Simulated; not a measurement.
## A series in volume per atom on AgPt3

All results are calculated. Periodic Kohn-Sham DFT of a crystal at fixed atoms; pressure and stress are positive in compression; the energy is the free energy less that of spherical unpolarised free atoms; site moments are those in the method's own spheres, positive along +z.

Cell of the first row (space group Pm-3m, No. 221):
```
cell vectors (Å)
   3.8473     0.0000     0.0000
   0.0000     3.8473     0.0000
   0.0000     0.0000     3.8473
atoms (fractions of the cell vectors)
Ag  0.00000  0.00000  0.00000
Pt  0.00000  0.50000  0.50000
Pt  0.50000  0.00000  0.50000
Pt  0.50000  0.50000  0.00000
```

Settings of every row: method all-electron LAPW; functional PBE; relativity scalar; k mesh 9x9x9; filling fermi-dirac; smearing width 0.08 eV; basis error target 0.5 meV/atom; nucleus gaussian.

Atom start moment: 0 on all atoms.

Limits: all rows lie far from zero pressure; no spin-orbit coupling on heavy atoms.

```csv
row,volume per atom (Å³),energy less free atoms (eV/atom),pressure (GPa)
1,14.237,-5.0846,32.398
2,14.533,-5.1378,25.18
3,14.83,?,?
4,15.126,-5.2077,13.097
5,15.423,-5.2272,8.06
```

Question: what energy less free atoms and pressure should row 3 give?

Worked fit of energy less free atoms. Take u = (V_r/V)^(2/3) − 1 with V_r = 14.829 Å³ an atom, which is twice the finite (Eulerian) strain; such expansions in the strain, on which the Birch-Murnaghan equation of state is built, carry the rest volume and the bulk modulus. The shown rows have u = 0.02753, 0.01353, -0.01313, -0.02584. Least squares give energy less free atoms = −5.17832 + 2.6213 × u + 28.35 × u² eV/atom; a straight line predicts inner rows, each left out in turn, worse (root mean square 0.012 against 0.00036 eV/atom). The rows lie off it by 0.0001, -0.0001, 0.0002, -0.0001. The withheld row has u = -4e-05, so the fit gives −5.17832 + 2.6213 × (-4e-05) + 28.35 × (-4e-05)² = -5.1784 eV/atom.

The calculation gave -5.1783 eV/atom. The fit lies 0.0001 eV/atom (0.07 % of the column's range) below it, one unit of the last digit.

Worked fit of pressure. Take u = (V_r/V)^(2/3) − 1 with V_r = 14.829 Å³ an atom, which is twice the finite (Eulerian) strain; such expansions in the strain, on which the Birch-Murnaghan equation of state is built, carry the rest volume and the bulk modulus. The shown rows have u = 0.02753, 0.01353, -0.01313, -0.02584. Least squares give pressure = 18.7822 + 453.327 × u + 1492.7 × u² GPa; a straight line predicts inner rows, each left out in turn, worse (root mean square 0.61 against 0.023 GPa). The rows lie off it by 0.004, -0.009, 0.010, -0.005 (root mean square 0.0074 GPa). The withheld row has u = -4e-05, so the fit gives 18.7822 + 453.327 × (-4e-05) + 1492.7 × (-4e-05)² = 18.764 GPa.

The calculation gave 18.777 GPa. The fit lies 0.013 GPa (0.053 % of the column's range) below it; its largest miss of a shown row is 0.010 GPa.

Timing: 5 timed runs behind this (inputs of 4 atoms) took 69 s to 3.3 min of wall time each (median 3.1 min), on one thread of Intel Xeon at 2.5 GHz (Skylake/Cascade Lake), where recorded. Launch command of the longest: `dft run input.yaml --threads 1 --pin off --max-ram 4096MiB --backend cpu --events-out ev --progress --plain --runs-dir out`. Some hosts were shared, and the program was a development build.
